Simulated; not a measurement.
**ScAs: Wannier inputs, tried as typed**

Which of these Wannier inputs for ScAs end well? Each is run as it stands.

Computed with an electronic-structure code (plane waves, PAW; the settings change from run to run, as each input shows, unless a step's input says otherwise).

1 further run of the same task is left out (it didn't finish).

### 1 The structure to begin with

The structure is cubic, space group Fm-3m (No. 225). Conventional cell: a = 5.474 Å, b = 5.474 Å, c = 5.474 Å, α = 90.00°, β = 90.00°, γ = 90.00°. Sc (site symmetry m-3m) is surrounded by 6 As at 2.74 Å. Around As (site symmetry m-3m) lie 6 Sc at 2.74 Å.

Structure file:

```cif
data_structure
_symmetry_space_group_name_H-M 'Fm-3m'
_symmetry_Int_Tables_number 225
_cell_length_a 5.4742
_cell_length_b 5.4742
_cell_length_c 5.4742
_cell_angle_alpha 90.000
_cell_angle_beta 90.000
_cell_angle_gamma 90.000
_cell_volume 164.05
loop_
_atom_site_label
_atom_site_type_symbol
_atom_site_symmetry_multiplicity
_atom_site_Wyckoff_symbol
_atom_site_fract_x
_atom_site_fract_y
_atom_site_fract_z
_atom_site_occupancy
Sc1 Sc 4 a 0.00000 0.00000 0.00000 1
As1 As 4 b 0.50000 0.00000 0.00000 1
```

Cell and atoms come from an earlier r2SCAN relaxation.

### 2 Run 1

Contents of input.yaml:

```yaml
crystal:
  lattice:
    - [0.0, 2.7371058965, 2.7371058965]
    - [2.7371058965, 0.0, 2.7371058965]
    - [2.7371058965, 2.7371058965, 0.0]
  atoms:
    - { symbol: Sc, position: [0.0, 0.0, 0.0] }
    - { symbol: As, position: [0.5, 0.5, 0.5] }
kpoints:
  mp_grid: { grid: [6, 6, 6] }
  band_path:
    path:
      - [[0.0, 0.0, 0.0], [0.5, 4.83639720714e-17, 0.5], [0.625, 0.25, 0.625]]
      - [[0.375, 0.375, 0.75], [0.0, 0.0, 0.0], [0.5, 0.5, 0.5], [0.5, 0.25, 0.75], [0.5, 4.83639720714e-17, 0.5]]
    npoints: 10
hamiltonian:
  xc: pbe
scf:
  occupations: { method: fermi_dirac, width: 0.02 }
  n_extra_bands: 6
output:
  forces: false
  stress: false
  eigenvalues: true
  wannier:
    kmesh: [6, 6, 6]
    projections: [{ species: Sc, l: d, shell: 3 }]
    minimise: true
    write_hr: true
    conv_tol: 1.0e-08
    max_iter: 1000
    stability_check: false
```

Started as:

```sh
> dft run input.yaml --threads 4 --pin off --max-ram 3686MiB --backend cpu --events-out ev --progress --plain --runs-dir out
```

Standard output:

```text
Warning: RAYON_NUM_THREADS=4 ignored (pool sized by the plan → 4); use --threads N
scf.n_extra_bands = 6 over 13 filled bands (N_el = 26.0): the run solves 19 bands
Engine: dft, aarch64-unknown-linux-gnu
Pseudopotentials: kind: paw
Pseudopotential: Sc, paw, valence charge 11, recommended cutoff 420 eV (normal), Sc.paw
Pseudopotential: As, paw, valence charge 15, recommended cutoff 420 eV (normal), As.paw
Functional definition: PBE
  parameter kappa = 0.804
  parameter beta = 0.06672455060314922
  exchange = pbe_x(kappa = kappa, mu = beta*pi^2/3)
  correlation = pbe_c(beta = beta)
Crystal: 2 atoms, lattice volume = 41.011 Å³
Basis set: ecut = 420 eV, 821 PW (Γ)
Bands: 19, of which v1, the nominal top of the filled ones, is band 13 counted from 1 (12 counted from 0)
Symmetry: 48 space group operations
Space group: Fm-3m (ITA 225), of the structure as read, at distance tolerance 3.4e-5 Å
k-points: 16 of 216
Non-local potential: Sc, projectors of the file, l = 0: 3, l = 1: 2, l = 2: 3, l = 3: 1
Non-local potential: As, projectors of the file, l = 0: 2, l = 1: 2, l = 2: 3, l = 3: 1
PAW form: soft (Blöchl's): semilocal exchange-correlation on the pseudo side does not see the compensation charge
PAW one-centre angular grid: Sc, 590 points (default); XC on 64 Gauss nodes
PAW one-centre angular grid: As, 590 points (default); XC on 64 Gauss nodes
Initial density: superposition of atomic densities (neutral atoms: chi_scale 0, normalization atom), corrected by the library's trained network
Initial wavefunctions: pseudopotential atomic-orbital guess
Functional: x = pbe(κ = 0.804, μ = 0.2195149727645171), c = pbe(β = 0.06672455060314922)
SCF iter   1: F=—  HF=-6994.701899 eV  |F-HF|=—  |Δ(HF+E_count)|=         —  Δρ=1.23e-3  dr2=9.45e-4  ethr=1.77e-3  ⟨swp⟩=5.6  Hψ=1265  notcnv=0
preconditioner: auto → none  [insulator: Δε(μ)=0.087 eV  Ē_g=7.779 eV  σ=0.020 eV  W_gap=0.78  n_scr=14 (ndim 8)  ℏωp=16.4 eV  f_vac=0.000  D(μ)=0.72/eV (n_scr^D=0)  ε∞_Penn≈5.4]
SCF iter   2: F=—  HF=-6994.701367 eV  |F-HF|=—  |Δ(HF+E_count)|=   5.32e-4  Δρ=5.89e-4  dr2=1.66e-4  ethr=3.64e-6  ⟨swp⟩=2.1  Hψ=495  notcnv=0  defer=11
SCF iter   3: F=—  HF=-6994.701375 eV  |F-HF|=—  |Δ(HF+E_count)|=   8.27e-6  Δρ=1.50e-4  dr2=1.31e-5  ethr=6.38e-7  ⟨swp⟩=2.5  Hψ=476  notcnv=0  defer=11
SCF iter   4: F=—  HF=-6994.701374 eV  |F-HF|=—  |Δ(HF+E_count)|=   9.31e-7  Δρ=3.18e-5  dr2=3.72e-7  ethr=5.03e-8  ⟨swp⟩=2.0  Hψ=475  notcnv=0  defer=11
iter 5 did not close the SCF: its close was put off for the readings that it lacked (scf_convergence_deferred on its scf_iter line)
SCF iter   5: F=-6994.701374 eV  HF=-6994.701374 eV  |F-HF|=5.90e-9  |Δ(HF+E_count)|=   4.57e-8  Δρ=5.64e-6  dr2=9.76e-9  ethr=1.43e-9  ⟨swp⟩=2.9  Hψ=476  notcnv=0  defer=11
SCF iter   6: F=-6994.701374 eV  HF=-6994.701374 eV  |F-HF|=2.69e-10  |Δ(HF+E_count)|=   8.63e-9  Δρ=6.44e-7  dr2=5.87e-11  ethr=3.75e-11  ⟨swp⟩=3.8  Hψ=1053  notcnv=0
SCF 1 converged in 6 iterations: F = -6994.701374 eV  dr2 = 5.87e-11
NSCF: frozen V_eff on 62 k-points
NSCF: frozen V_eff on 19 k-points
the Wannier pass solved 19 of the 216 points of its mesh, and has the states at the others by symmetry: states obtained by the crystal's operations at points that were solved too leave a residual of 1.86e-13 eV (read by the count's bands and the next), within 4.17e-6 eV
NSCF: frozen V_eff on 19 k-points
the Wannier pass solved 19 of the 216 points of its mesh, and has the states at the others by symmetry: states obtained by the crystal's operations at points that were solved too leave a residual of 2.72e-13 eV (read by the count's bands and the next), within 4.17e-6 eV
SCF converged after 6 iterations
Free energy (F): -6994.701374 eV
Harris-Foulkes:  -6994.701374 eV  (|F-HF|=2.69e-10)
Internal energy: -6994.700176 eV  (E = F + TS)
E sigma→0 (E₀):  -6994.700775 eV
Entropy (-TS):   -0.001198 eV (-0.599 meV/atom)
Fermi energy:    10.768343 eV
--- Per-component energies (eV) ---
  E_band       = -362.960565
  E_kinetic    = 366.601268
  E_local      = -2427.856123  (includes V_loc(G=0)·N_el)
  E_nonlocal   = -589.273569
  E_hartree    = 1191.108888
  E_xc         = -185.546650
  E_vxc        = -211.127641  (∫ρ·V_xc dr)
  E_paw        = -2790.339283  (= ΣΔE_a)
  E_vpaw       = 116.477646  (= ΣTr[D̂ρ^β])
  E_aug_tail   = 0.000018  (compensation charges beyond the density's cutoff)
  E_ewald      = -2559.394725
  E_smearing   = -0.001198  (= −TS)
  E_closure    = -0.000000  (closes the sum)
  Σ components = -6994.701374   (vs F -6994.701374, Δ=0.00e0)
--- Band table (eV; the first three rows and the last of 16) ---
  k-point 0: bands = ["-38.5917", "-23.5981", "-23.5981", "-23.5820", "-23.5820", "-23.5820", "-17.1881", "-17.1881", "-17.1881", "-0.6038", "11.9289", "11.9289", "11.9289", "12.0034", "12.0034", "12.0034", "12.4187", "12.4187", "15.9405"]
  k-point 1: bands = ["-38.5899", "-23.5987", "-23.5987", "-23.5819", "-23.5816", "-23.5816", "-17.2114", "-17.1887", "-17.1887", "-0.2830", "9.6627", "10.4852", "10.4852", "12.3530", "12.3530", "12.7043", "14.1434", "14.1434", "17.3336"]
  k-point 2: bands = ["-38.5862", "-23.6001", "-23.6001", "-23.5817", "-23.5808", "-23.5808", "-17.2574", "-17.1900", "-17.1900", "0.5104", "7.2759", "9.4389", "9.4389", "13.0425", "13.0425", "13.2103", "16.0196", "16.0196", "16.4860"]
  k-point 15: bands = ["-38.5823", "-23.5986", "-23.5970", "-23.5820", "-23.5801", "-23.5791", "-17.2533", "-17.2304", "-17.2178", "1.0726", "7.6191", "8.5756", "8.8777", "12.3742", "13.6698", "13.6876", "13.9056", "14.3194", "17.7263"]
Wannier search: line search 1 of at most 1000: gauge-dependent spread (as the search counts it) 0.1664156 Å², largest recent change 2.9e-2 Å² against conv_tol 1.0e-8 Å², 0 stops escaped
```

Wall time 2.2 s (4 threads of Arm Neoverse N1, shared host); peak memory 0.34 GiB.

wannier.win names the bands that the functions span: combinations of 11-18 (counted from 1; 13 are filled by count, though the bands overlap). Combinations are drawn from entangled bands, so such a model needn't follow any one band.

The head of wannier.spreads.toml:

```toml
omega_i_ang2 = 12.63663776115962
omega_d_ang2 = 0.00000000000000000000000000004099476501345982
omega_od_ang2 = 0.1647176249223325
omega_total_ang2 = 12.801355386081951
least_projectability = 0.29978319148441335
b_vectors_match_mmn = true
n_iter = 12
converged = true
```

The functions (centres in Å, on-site energies from the highest level of the last filled band):

| n | x | y | z | spread (Å²) | on-site (eV) | nearest atoms | distance (Å) |
| --- | --- | --- | --- | --- | --- | --- | --- |
| 1 | 0.000 | 0.000 | 0.000 | 3.441 | 0.202 | Sc1 | 0.00 |
| 2 | 0.000 | 0.000 | 0.000 | 1.973 | 0.712 | Sc1 | 0.00 |
| 3 | 0.000 | 0.000 | 0.000 | 1.973 | 0.712 | Sc1 | 0.00 |
| 4 | 0.000 | 0.000 | 0.000 | 3.442 | 0.203 | Sc1 | 0.00 |
| 5 | 0.000 | 0.000 | 0.000 | 1.973 | 0.712 | Sc1 | 0.00 |

Along the path each interpolated band stays within 1.91, 1.66, 2.01, 0.50, 0.50 eV of the nearest computed level, from the lowest band up.

Misses of an eV or more mean that the model does not follow those bands.

The least projectability is 0.30: some state is hardly reached by the trial orbitals.

(Part 1 of 2 ends here.)
